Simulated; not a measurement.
# Defect calculation, host InGaAs₂

Theory: DFT PBE, scalar-relativistic, plane waves, PAW. (420 eV cutoff, 3×3×3 k-mesh, Gaussian smearing of 0.10 eV, no spin polarisation)

Host crystal, relaxed:

```
CELL_PARAMETERS angstrom
4.20908 0.00000 0.00000
0.00000 4.20908 0.00000
0.00000 0.00000 5.99974
ATOMIC_POSITIONS crystal
In 0.00000 0.00000 0.50000
Ga 0.50000 0.50000 0.00000
As 0.50000 0.00000 0.76927
As 0.00000 0.50000 0.23073
```

Supercell of 32 atoms, rows in host cell vectors: 0 -2 1; -2 0 -1; 2 0 -1. Atoms relax at the host's cell, keeping the symmetry that the supercell leaves at the site. The cell is small, so energies carry finite-size errors of tenths of an eV. The host is a metal. Atoms are taken from and returned to the elements' standard states.

The defect is a foreign atom on an As site at (0.500, 0.000, 0.769) of the host cell.

| charge | E_f at the valence band top (eV) | moment (μB) | largest move (Å) | atoms near the site |
| --- | --- | --- | --- | --- |
| 0 | 2.10 | 0.00 | 0.20 | 2 Ga at 2.58 Å, 2 In at 2.85 Å |

Task: Which element is it? Judge by the nearest distance in charge 0 and covalent radii.
A. Cl
B. In
C. Cs
D. Mo
E. P

Result: B. The nearest neighbour is Ga at 2.58 Å, and the summed covalent radii with Ga are 2.24 Å for Cl, 3.66 Å for Cs, 2.64 Å for In, 2.76 Å for Mo, 2.29 Å for P, so In fits best. Bonds can miss such sums by a tenth of an ångström or more.

The bands only touch here, so at this level the crystal is a zero-gap semiconductor or semimetal, not an ordinary metal; spin–orbit coupling, left out, can open or move such a gap.

Time and hardware: 5 of the runs behind this took 16 s to 12 min of wall time each (median 31 s), on 1 to 4 threads of Arm Neoverse V2 or Intel Xeon Platinum 8259CL (Skylake/Cascade Lake), where recorded. Among them: PBE single point, 57 s on 4 threads; PBE relaxation, 12 min on 4 threads. The times give a sense of scale, and aren't a controlled comparison. Some machines were shared with other jobs. The program was a development build.
